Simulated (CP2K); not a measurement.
SnS under changes of volume

One of the cells (24.389 Å³/atom); the others are scaled copies at fixed shape and fractional positions:

```
CELL_PARAMETERS angstrom
4.10122 0.00000 0.00000
2.05061 3.55176 0.00000
2.05061 1.18392 3.34863
ATOMIC_POSITIONS crystal
Sn 0.50000 0.50000 0.50000
S 0.00000 0.00000 0.00000
```

Measurements of this composition are mostly on another form, of space group No. 62.

* Program: CP2K 2026.2
* Functional: PBE
* Potentials or basis: POTENTIAL_UZH Sn GTH-PBE-q4, S GTH-PBE-q6; TZVP-MOLOPT-PBE-GTH basis
* Density cutoff: 6123 eV
* k mesh: 8 × 8 × 8
* Occupations: fermi-dirac, width 0.05 eV
* Spin: no spin polarisation

```tsv
volume (Å³/atom)	energy over the lowest point (meV/atom)	pressure (GPa)	gap on the mesh (eV)
22.926	?	?	?
23.413	26.82	4.9	0.68
23.901	14.25	3.4	0.66
24.389	5.85	2.1	0.60
24.877	1.21	0.9	0.50
25.365	0.00	-0.1	0.42
25.852	1.89	-1.1	0.33
```

Problem. What does the run at 22.926 Å³/atom give?

Solution. Energy over the lowest point 44.00 meV/atom; pressure 6.4 GPa; gap on the mesh 0.71 eV.

Worked out: A Birch-Murnaghan fit of order 3 (a polynomial in V^(-2/3)) to the other rows has its minimum at 25.30 Å³/atom with B0 = V·E''(V) = 54 GPa and B' = 4.0. It gives 43.94 meV/atom at 22.926 Å³/atom, against the run's 44.00, and -dE/dV = 6.4 GPa, against 6.4. A parabola through the other rows of the gap, of slope -0.632 eV per unit of ln V there, extrapolates to 0.71 eV, against the run's 0.71.

Energies are extrapolated to zero smearing.

Caveats: spin-orbit coupling is left out, which moves the levels of the heavy elements; the basis of atomic orbitals isn't converged, which shifts pressures, moduli and gaps.

A mesh can miss the band edges.

Run times: 7 timed runs behind this (PBE single point; inputs of 2 atoms) took 14 to 21 s of wall time each (median 19 s), on one thread of Arm Neoverse V1. Launch command: `OMP_NUM_THREADS=1 cp2k.psmp -i sns_eos.inp -o sns_eos.out`. The hosts were shared with other jobs.
